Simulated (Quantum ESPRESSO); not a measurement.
# ZrPbO3 in Quantum ESPRESSO: the effect of target pressure

Crystal: ZrPbO3.

```
Pb Zr O
1.0
     4.13400    0.00000    0.00000
     0.00000    2.94500    2.94850
     0.00000   -2.94500    2.94850
Pb Zr O
1 1 3
Cartesian
  0.0000 0.0000 0.0000
  2.0670 0.0000 3.1313
  0.0000 0.0000 3.0664
  2.0670 -1.4136 1.6394
  2.0670 1.4136 1.6394
```

Alike in all runs:

* Program: Quantum ESPRESSO 7.5
* Task: phonons
* Functional: PBEsol
* Potentials or basis: PseudoDojo 0.4.1 SR PBEsol standard
* Cutoff: 1143 eV
* Density cutoff: 4572 eV
* k mesh: 2 × 2 × 2, shifted
* Occupations: fermi-dirac, width 0.05 eV
* Spin: no spin polarisation

Each run relaxes the cell or the atoms first.

One run gave: relaxed volume 14.05 Å³/atom; dielectric constant 7.17 mean; highest phonon frequency 573 cm⁻¹. Which target pressure did it use?
A. 5 GPa
B. 20 GPa
C. 10 GPa
D. 0 GPa
E. 40 GPa

A.

```tsv
target pressure	relaxed volume (Å³/atom)	dielectric constant (mean)	highest phonon frequency (cm⁻¹)
0 GPa	14.51	6.93	531
5 GPa	14.05	7.17	573
10 GPa	13.66	7.41	612
20 GPa	13.01	7.85	682
40 GPa	12.08	8.62	793
```

Caveats: all runs use coarse meshes; some modes are imaginary; the cell is more than 3 GPa from zero pressure, which shifts response properties (some runs); the volume moved by over 15 % at a fixed basis, so the end points are rough (some runs).

Timing: 5 timed runs behind this (PBEsol phonon) took 8.5 to 9.6 min of wall time each (median 9.2 min), on one thread of Arm Neoverse V1. The hosts were shared with other jobs.
